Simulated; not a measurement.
A plane-wave DFT run (scalar-relativistic PAW potentials unless the input names others): input and command.

```yaml
crystal:
  lattice:
    - [3.90528, 0.0, 0.0]
    - [0.0, 3.90528, 0.0]
    - [0.0, 0.0, 3.90528]
  atoms:
    - { symbol: Sr, position: [0.5, 0.5, 0.5] }
    - { symbol: Ti, position: [0.0, 0.0, 0.0] }
    - { symbol: O, position: [0.5, 0.0, 0.0] }
    - { symbol: O, position: [0.0, 0.5, 0.0] }
    - { symbol: O, position: [0.0, 0.0, 0.5] }
basis:
  ecutwfc: 420
kpoints:
  mp_grid: { grid: [8, 8, 8] }
hamiltonian:
  xc: pbe
scf:
  occupations: { method: gaussian, width: 0.02 }
  mixing: { algorithm: anderson, beta: 0.95, ndim: 1, preconditioner: none }
  max_iter: 60
output:
  forces: true
  eigenvalues: true
  stress: true
```

```bash
dft run input.yaml --threads 2 --pin off --max-ram 5120MiB --backend cpu --events-out ev --progress --plain --runs-dir out
```

Abridged log:
```
Basis set: ecut = 420 eV, 1189 PW (Γ), exchange–correlation on 54×54×54 points (8 copies of the dense FFT grid, shifted against one another)
Bands: 25, of which v1, the nominal top of the filled ones, is band 20 counted from 1 (19 counted from 0)
Symmetry: 48 space group operations
k-points: 35 of 512
SCF iter   1: F=—  HF=-7754.465438 eV  |F-HF|=—  |Δ(HF+E_count)|=         —  Δρ=2.05e-3  dr2=1.47e-3  ethr=1.77e-3  ⟨swp⟩=7.6  Hψ=4732  notcnv=0
SCF iter   2: F=—  HF=-7754.470456 eV  |F-HF|=—  |Δ(HF+E_count)|=   5.02e-3  Δρ=3.89e-3  dr2=1.18e-2  ethr=3.67e-6  ⟨swp⟩=3.0  Hψ=2228  notcnv=0  defer=35
SCF iter   3: F=—  HF=-7754.497012 eV  |F-HF|=—  |Δ(HF+E_count)|=   2.66e-2  Δρ=1.49e-2  dr2=1.56e-1  ethr=3.67e-6  ⟨swp⟩=3.1  Hψ=2188  notcnv=0  defer=35
SCF iter   4: F=—  HF=-7754.849400 eV  |F-HF|=—  |Δ(HF+E_count)|=   3.52e-1  Δρ=5.15e-2  dr2=1.72e0  ethr=3.67e-6  ⟨swp⟩=4.3  Hψ=3139  notcnv=0  defer=35
SCF iter   5: F=—  HF=-7760.707414 eV  |F-HF|=—  |Δ(HF+E_count)|=    5.86e0  Δρ=3.21e-1  dr2=7.45e1  ethr=3.67e-6  ⟨swp⟩=5.1  Hψ=4001  notcnv=0  defer=35
SCF iter   6: F=—  HF=-7880.790736 eV  |F-HF|=—  |Δ(HF+E_count)|=    1.20e2  Δρ=7.13e-1  dr2=2.84e2  ethr=3.67e-6  ⟨swp⟩=9.6  Hψ=6367  notcnv=0  defer=27
SCF iter   7: F=—  HF=-8194.066543 eV  |F-HF|=—  |Δ(HF+E_count)|=    3.13e2  Δρ=1.59e0  dr2=1.50e3  ethr=3.67e-6  ⟨swp⟩=14.9  Hψ=9088  notcnv=0  defer=57
SCF iter   8: F=—  HF=-9642.096824 eV  |F-HF|=—  |Δ(HF+E_count)|=    1.45e3  Δρ=2.31e0  dr2=3.35e3  ethr=3.67e-6  ⟨swp⟩=26.1  Hψ=17763  notcnv=0  defer=71
   ...
SCF iter  42: F=—  HF=-7861.326138 eV  |F-HF|=—  |Δ(HF+E_count)|=    3.43e3  Δρ=9.12e-1  dr2=4.72e2  ethr=2.50e-6  ⟨swp⟩=27.1  Hψ=46496  notcnv=0
SCF iter  43: F=—  HF=-7758.640073 eV  |F-HF|=—  |Δ(HF+E_count)|=    1.03e2  Δρ=1.45e-1  dr2=1.43e1  ethr=2.50e-6  ⟨swp⟩=34.6  Hψ=37373  notcnv=0
SCF iter  44: F=—  HF=-7754.488650 eV  |F-HF|=—  |Δ(HF+E_count)|=    4.15e0  Δρ=1.21e-2  dr2=7.59e-2  ethr=2.50e-6  ⟨swp⟩=23.3  Hψ=17437  notcnv=0
SCF iter  45: F=—  HF=-7754.472204 eV  |F-HF|=—  |Δ(HF+E_count)|=   1.64e-2  Δρ=5.66e-3  dr2=1.24e-2  ethr=2.50e-6  ⟨swp⟩=12.4  Hψ=11450  notcnv=0
SCF iter  46: F=—  HF=-7754.469041 eV  |F-HF|=—  |Δ(HF+E_count)|=   3.16e-3  Δρ=1.30e-3  dr2=1.39e-3  ethr=2.50e-6  ⟨swp⟩=12.0  Hψ=10383  notcnv=0
SCF iter  47: F=—  HF=-7754.468600 eV  |F-HF|=—  |Δ(HF+E_count)|=   4.41e-4  Δρ=7.74e-4  dr2=2.95e-4  ethr=2.50e-6  ⟨swp⟩=9.7  Hψ=8137  notcnv=0
SCF iter  48: F=—  HF=-7754.468536 eV  |F-HF|=—  |Δ(HF+E_count)|=   6.38e-5  Δρ=9.58e-5  dr2=5.02e-6  ethr=7.37e-7  ⟨swp⟩=8.2  Hψ=6419  notcnv=0
SCF iter  49: F=-7754.468534 eV  HF=-7754.468534 eV  |F-HF|=3.46e-8  |Δ(HF+E_count)|=   1.80e-6  Δρ=6.83e-6  dr2=3.62e-8  ethr=2.50e-10  ⟨swp⟩=15.9  Hψ=8962  notcnv=0
SCF 1 converged in 49 iterations: F = -7754.468534 eV  dr2 = 3.62e-8
SCF converged after 49 iterations
Free energy (F): -7754.468534 eV
Harris-Foulkes:  -7754.468534 eV  (|F-HF|=3.46e-8)
Internal energy: -7754.468534 eV  (E = F + TS)
E sigma→0 (E₀):  -7754.468534 eV
Fermi energy:    10.934368 eV
--- Forces (eV/Å), atoms counted from 1 ---
  atom   1  Sr     0.00000000     0.00000000     0.00000000
  atom   2  Ti     0.00000000     0.00000000     0.00000000
  atom   3  O      0.00000000     0.00000000     0.00000000
  atom   4  O      0.00000000     0.00000000     0.00000000
  atom   5  O      0.00000000     0.00000000     0.00000000
--- Stress (GPa, compression-positive) ---
        4.283748       0.000000       0.000000
        0.000000       4.283748       0.000000
        0.000000       0.000000       4.283748
  P = ⅓ Tr σ = 4.2837 GPa (42.837 kbar)
```

One setting here is unusual or wrong in general: mixing far too strong (scf.mixing: not typed → {"algorithm": "anderson", "beta": 0.95, "ndim": 1, "preconditioner": "none"}). For this cell it did little harm to the result: the run converged in 49 SCF iterations (reference: 6) with an energy at zero smearing within 0.01 meV/atom of the reference's, pressure 4.28 GPa, largest force 0.000 eV/Å, gap on the mesh 1.89 eV. A reference run from the same start on usual settings converged with pressure 4.28 GPa, largest force 0.000 eV/Å, gap on the mesh 1.89 eV.

The run took 44 s on 2 threads of INTEL(R) XEON(R) PLATINUM 8581C CPU @ 2.10GHz (Emerald Rapids) (shared host), peak memory 0.49 GiB.